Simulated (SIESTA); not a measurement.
The system is BiO.

```
Bi O
1.0
     3.88352    0.00000    0.00000
     1.82374    3.42866    0.00000
     1.82374    1.09562    3.24889
Bi O
1 1
Direct
  0.00727 0.00727 0.00727
  0.26773 0.26773 0.26773
```

The cell comes from a database or a generator and needn't be the stable form of this composition.

Base run:

```yaml
Program: SIESTA 5.4.2
Functional: PBE
Potentials_or_basis: PseudoDojo 0.4 standard (PBE files)
Basis: DZP (energy shift 0.003 Ry; two zetas on semicore shells)
Grid_cutoff: 800 Ry
Energy_shift: 0.003 Ry
k_mesh: 8 × 8 × 8
Occupations: fermi-dirac, width 0.05 eV
Spin: no spin polarisation
```

Its results: band gap on the k mesh none (metal or under the smearing width); pressure 2.7 GPa; largest force 0.025 eV/Å.

Problem. After a change of settings the same cell gave: band gap on the k mesh none (metal or under the smearing width); pressure 9.2 GPa; largest force 0.032 eV/Å. Which change was it?
A. basis from DZP (energy shift 0.003 Ry; two zetas on semicore shells) to TZP (energy shift 0.003 Ry; two zetas on semicore shells)
B. basis from DZP (energy shift 0.003 Ry; two zetas on semicore shells) to TZDP (energy shift 0.003 Ry; two zetas on semicore shells)
C. basis from DZP (energy shift 0.003 Ry; two zetas on semicore shells) to DZDP (energy shift 0.003 Ry; two zetas on semicore shells)
D. basis from DZP (energy shift 0.003 Ry; two zetas on semicore shells) to SZ (energy shift 0.003 Ry)

Solution. D.

Caveats: spin-orbit coupling is left out, which moves the levels of the heavy elements; the basis of atomic orbitals isn't converged, which shifts pressures, moduli and gaps; an odd number of electrons without spin polarisation forces a metal; a magnetic or distorted state may lie lower; the basis has no polarisation orbitals (some runs).

Run times: 7 timed runs behind this (PBE single point; inputs of 2 atoms) took 9.7 to 78 s of wall time each (median 39 s), on one thread of Arm Neoverse V1. Launch command of the longest: `siesta < BiO.fdf > BiO.out 2>&1`. The hosts were shared with other jobs, which can slow a run.
